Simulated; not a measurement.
A plane-wave DFT run (scalar-relativistic PAW potentials unless the input names others): input and command.

```yaml
crystal:
  lattice:
    - [4.0499987506, 0.0, 0.0]
    - [-2.0249993753, 3.5074018033, 0.0]
    - [0.0, 0.0, 16.93]
  atoms:
    - { symbol: In, position: [0.306845203, 0.6534226015, 0.1548147293] }
    - { symbol: In, position: [0.6666666667, 0.3333333333, 0.657] }
    - { symbol: In, position: [0.3333333333, 0.6666666667, 0.343] }
    - { symbol: In, position: [0.6666666667, 0.3333333333, 0.843] }
    - { symbol: Se, position: [0.3333333333, 0.6666666667, 0.602] }
    - { symbol: Se, position: [0.6666666667, 0.3333333333, 0.102] }
    - { symbol: Se, position: [0.3333333333, 0.6666666667, 0.898] }
    - { symbol: Se, position: [0.6666666667, 0.3333333333, 0.398] }
basis:
  ecutwfc: 420
kpoints:
  mp_grid: { grid: [12, 12, 4] }
hamiltonian:
  xc: pbesol
scf:
  max_iter: 60
output:
  forces: true
  eigenvalues: true
  stress: true
```

```bash
dft run input.yaml --threads 2 --pin off --max-ram 5120MiB --backend cpu --events-out ev --progress --plain --runs-dir out
```

Q: What will the program do with this input?

A: The program refuses it, because of no occupation method (scf.occupations: {"method": "gaussian", "width": 0.15} → not typed). With the sound run's settings it is accepted.

Abridged log:
```
Error: YAML parse error: `scf.occupations.method` is required: fixed only where the cell keeps a band gap throughout the run, explicit beside scf.occupations.values (under evaluate: without them), else a smearing such as fermi_dirac (scf.occupations.width is optional; its entry in the input reference gives the default)
```